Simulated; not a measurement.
**LiPt: levels along high-symmetry lines**

```xyz
2
Lattice="2.7280 0.0000 0.0000 -1.3640 2.3625 0.0000 0.0000 0.0000 4.2260" Properties=species:S:1:pos:R:3 pbc="T T T"
Li    0.0000    0.0000    2.1130
Pt    1.3640    0.7875    0.0000
```

Atom numbers follow the list: Li1, Pt2.

The conventional cell has a = 2.728 Å, b = 2.728 Å, c = 4.226 Å, α = 90.00°, β = 90.00°, γ = 120.00°. Li (atom 1) has 6 Pt at 2.64 Å and 6 Li at 2.73 Å as nearest neighbours. Pt (atom 2) has 6 Li at 2.64 Å and 6 Pt at 2.73 Å as nearest neighbours.

The cell is COD entry 1523302, as deposited and not checked against the literature; nothing was relaxed.

Spin polarisation is left out, and whether a magnetic state lies lower isn't shown here.

No spin–orbit coupling, which matters for the heavy atoms here.

The calculation used DFT, PBE, all-electron LAPW, scalar-relativistic.

Settings: a Γ-centred 17×17×10 k mesh, Fermi–Dirac smearing of 0.03 eV, basis error target 0.5 meV/atom, no spin polarisation.

Points in fractions of the reciprocal vectors of this cell: Γ (0, 0, 0), M (0.5, 0, 0), K (0.333, 0.333, 0), A (0, 0, 0.5), L (0.5, 0, 0.5), H (0.333, 0.333, 0.5). The path joins them by straight lines in the order Γ–M–K–Γ–A–L–H–A–L; legs that retrace an earlier one aren't tabulated. Energies are in eV from the Fermi level.

(1) Metal or insulator at this level of theory?

(2) Tabulate bands 20 to 25, counted from the lowest band of the run, along the path.

Answers

(1) No gap opens: metallic or semimetallic.

(2) 
| k (1/Å) | point | band 20 | band 21 | band 22 | band 23 | band 24 | band 25 |
| --- | --- | --- | --- | --- | --- | --- | --- |
| 0.00 | Γ | -3.45 | -3.45 | -1.05 | -1.05 | 0.12 | 7.04 |
| 0.19 |  | -3.56 | -3.30 | -1.67 | -1.09 | 0.84 | 7.03 |
| 0.38 |  | -3.79 | -2.88 | -2.55 | -1.19 | 2.00 | 6.98 |
| 0.57 |  | -3.82 | -3.34 | -2.21 | -1.34 | 3.24 | 6.85 |
| 0.76 |  | -3.99 | -3.23 | -1.51 | -1.39 | 4.50 | 6.49 |
| 0.95 |  | -4.02 | -2.09 | -1.65 | -0.54 | 5.61 | 5.70 |
| 1.14 |  | -3.68 | -1.74 | -0.69 | 0.14 | 4.39 | 6.67 |
| 1.33 | M | -3.55 | -1.78 | 0.11 | 0.41 | 3.68 | 7.07 |
| 1.44 |  | -3.53 | -1.85 | -0.45 | 0.94 | 3.69 | 7.19 |
| 1.55 |  | -3.49 | -2.06 | -1.12 | 1.54 | 3.71 | 7.52 |
| 1.66 |  | -3.43 | -2.37 | -1.77 | 2.06 | 3.73 | 7.68 |
| 1.77 |  | -3.36 | -2.72 | -2.37 | 2.45 | 3.73 | 7.22 |
| 1.88 |  | -3.29 | -3.08 | -2.92 | 2.73 | 3.65 | 6.89 |
| 1.99 |  | -3.43 | -3.42 | -3.21 | 2.95 | 3.46 | 6.73 |
| 2.10 | K | -3.80 | -3.63 | -3.20 | 3.20 | 3.20 | 6.70 |
| 2.32 |  | -3.58 | -3.22 | -3.15 | 2.50 | 4.12 | 6.71 |
| 2.54 |  | -4.21 | -3.41 | -2.55 | 1.37 | 5.70 | 6.79 |
| 2.76 |  | -4.11 | -3.77 | -2.00 | -0.15 | 5.58 | 6.61 |
| 2.97 |  | -4.15 | -3.59 | -1.59 | -1.57 | 3.92 | 6.84 |
| 3.19 |  | -3.95 | -2.79 | -2.64 | -1.27 | 2.39 | 6.96 |
| 3.41 |  | -3.59 | -3.25 | -1.81 | -1.10 | 1.01 | 7.02 |
| 3.63 | Γ | -3.45 | -3.45 | -1.05 | -1.05 | 0.12 | 7.04 |
| 3.74 |  | -3.45 | -3.45 | -1.05 | -1.05 | -0.02 | 7.23 |
| 3.85 |  | -3.44 | -3.44 | -1.06 | -1.06 | -0.39 | 7.77 |
| 3.95 |  | -3.44 | -3.44 | -1.07 | -1.07 | -0.91 | 8.54 |
| 4.06 |  | -3.44 | -3.44 | -1.49 | -1.08 | -1.08 | 9.46 |
| 4.16 |  | -3.44 | -3.44 | -2.05 | -1.09 | -1.09 | 10.44 |
| 4.27 |  | -3.43 | -3.43 | -2.55 | -1.10 | -1.10 | 11.32 |
| 4.38 | A | -3.43 | -3.43 | -2.80 | -1.10 | -1.10 | 11.75 |
| 4.57 |  | -3.53 | -3.29 | -2.99 | -1.15 | -0.95 | 11.90 |
| 4.76 |  | -3.43 | -3.40 | -2.86 | -1.26 | -0.62 | 12.18 |
| 4.95 |  | -3.92 | -3.12 | -2.20 | -1.43 | -0.23 | 11.80 |
| 5.14 |  | -3.43 | -2.79 | -1.61 | -1.38 | 0.17 | 10.50 |
| 5.33 |  | -2.52 | -1.96 | -1.77 | -0.53 | 0.55 | 9.23 |
| 5.52 |  | -2.27 | -1.87 | -0.22 | 0.15 | 0.85 | 6.85 |
| 5.71 | L | -2.18 | -1.91 | 0.41 | 0.82 | 0.96 | 5.61 |
| 5.82 |  | -2.18 | -2.00 | -0.21 | 1.04 | 1.47 | 5.58 |
| 5.93 |  | -2.23 | -2.16 | -0.95 | 1.26 | 2.32 | 5.51 |
| 6.04 |  | -2.56 | -2.13 | -1.64 | 1.55 | 3.20 | 5.40 |
| 6.14 |  | -2.92 | -2.29 | -2.09 | 1.89 | 4.09 | 5.28 |
| 6.25 |  | -3.28 | -2.85 | -2.06 | 2.21 | 4.94 | 5.23 |
| 6.36 |  | -3.60 | -3.35 | -2.04 | 2.48 | 5.09 | 5.83 |
| 6.47 | H | -3.77 | -3.67 | -2.04 | 2.58 | 5.11 | 5.68 |
| 6.69 |  | -3.41 | -3.33 | -2.08 | 2.19 | 4.02 | 6.28 |
| 6.91 |  | -3.86 | -2.73 | -2.27 | 1.45 | 1.92 | 7.67 |
| 7.13 |  | -4.45 | -2.62 | -2.15 | -0.02 | 0.71 | 9.48 |
| 7.35 |  | -4.08 | -3.00 | -1.68 | -1.56 | 0.07 | 11.46 |
| 7.57 |  | -3.57 | -3.34 | -2.62 | -1.35 | -0.47 | 12.27 |
| 7.79 |  | -3.55 | -3.24 | -3.05 | -1.16 | -0.90 | 11.94 |
| 8.01 | A | -3.43 | -3.43 | -2.80 | -1.10 | -1.10 | 11.75 |

The run behind this (2 atoms in its input) took 2.6 min of wall time on one thread of Arm Neoverse N1, with a peak memory of 0.64 GiB. Launch command: `dft run input.yaml --threads 1 --pin off --max-ram 2048MiB --backend cpu --events-out ev --progress --plain --runs-dir out`. The host was shared, and the program was a development build.
